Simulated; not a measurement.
Strain response of CaSi2

Level of theory: DFT PBE, scalar-relativistic, plane waves, PAW. Run with 420 eV cutoff, 12×12×8 k-mesh, Gaussian smearing of 0.10 eV, no spin polarisation.

The relaxed crystal:

```
CELL_PARAMETERS angstrom
3.89385 0.00000 0.00000
-1.94693 3.37218 0.00000
0.00000 0.00000 4.92918
ATOMIC_POSITIONS crystal
Ca 0.00000 0.00000 0.00000
Si 0.33333 0.66667 0.41347
Si 0.66667 0.33333 0.58653
```

Deformation: biaxial strain in the a-b plane, with the length and tilt of c and the atoms relaxed, all within the symmetry that the strain leaves. Energies are extrapolated to zero smearing. On this cell's mesh the reference holds a stress of up to 0.12 GPa.

| strain (%) | ΔE (meV/atom) | a (Å) | b (Å) | c (Å) |
| --- | --- | --- | --- | --- |
| -3.0 | 21.2 | 3.777 | 3.777 | 5.061 |
| -2.0 | 9.2 | 3.816 | 3.816 | 5.011 |
| -1.0 | 2.1 | 3.855 | 3.855 | 4.972 |
| +0.0 | 0.0 | 3.894 | 3.894 | 4.929 |
| +1.0 | 2.6 | 3.933 | 3.933 | 4.901 |
| +2.0 | 9.5 | 3.972 | 3.972 | 4.858 |
| +3.0 | 20.0 | 4.011 | 4.011 | 4.800 |

What stiffness (1/V) d²E/dε² at zero strain does a cubic fit over all points give?

A cubic fit gives (1/V) d²E/dε² = 340 GPa at zero strain (twice the biaxial modulus).

How does the free axis c answer a small strain?

Between the innermost points its strain is -0.72 times the applied one.

Wall time of the runs with 3 atoms in the input, where recorded: PBE single point, 5 s; PBE cell relaxation (6 runs), 17 to 27 s each. They ran on one thread (processor not recorded). The times give a sense of scale, and aren't a controlled comparison. The program was a development build.
